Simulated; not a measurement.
**SbAs: single point with PBE**

The system is SbAs.

```
Sb As
1.0
     2.03271    1.17359    3.71659
    -2.03271    1.17359    3.71659
     0.00000   -2.34718    3.71659
Sb As
1 1
Direct
  0.77090 0.77090 0.77090
  0.22910 0.22910 0.22910
```

The cell is a database's computed one.

```
Program             : unnamed code
Task                : single point
Functional          : PBE
Potentials or basis : all-electron LAPW, scalar-relativistic
Cutoff              : 251 eV (chosen from the basis error)
Basis error allowed : 0.001 eV/atom
k mesh              : 8 × 8 × 8
Occupations         : gaussian, width 0.029 eV
Spin                : no spin polarisation
```

```json
{
 "Pressure": "1.2 GPa",
 "Largest force": "0.161 eV/Å",
 "Band gap on the k mesh": "none (metal or under the smearing width)"
}
```

Forces in eV/Å, atoms in the order of the input:
```
Sb   0.000  0.000 -0.161
As   0.000  0.000  0.161
```

Stress tensor (GPa, compression positive):
```
1.37 0.00 0.00
0.00 1.37 0.00
0.00 0.00 0.71
```

Levels at points of the mesh, in eV from the Fermi level:
```csv
k point,band 20,band 21,band 22,band 23,band 24,band 25,band 26,band 27
"(0.00, 0.00, 0.00)",-5.64,-2.36,-1.92,-1.92,1.77,2.74,2.74,5.98
"(0.00, 0.00, -0.50)",-9.95,-2.45,-2.43,-0.56,-0.31,0.36,0.99,7.74
"(0.00, -0.50, -0.50)",-8.67,-5.55,-3.91,-3.77,1.51,4.88,5.82,6.53
"(-0.50, -0.50, -0.50)",-9.29,-1.60,-1.60,-0.71,0.58,0.58,1.39,7.10
```

Run time: 35 s on 1 thread of Arm Neoverse V1, on a shared host, peak memory 0.36 GiB.

Spin-orbit coupling is left out, which matters for the levels of Sb.
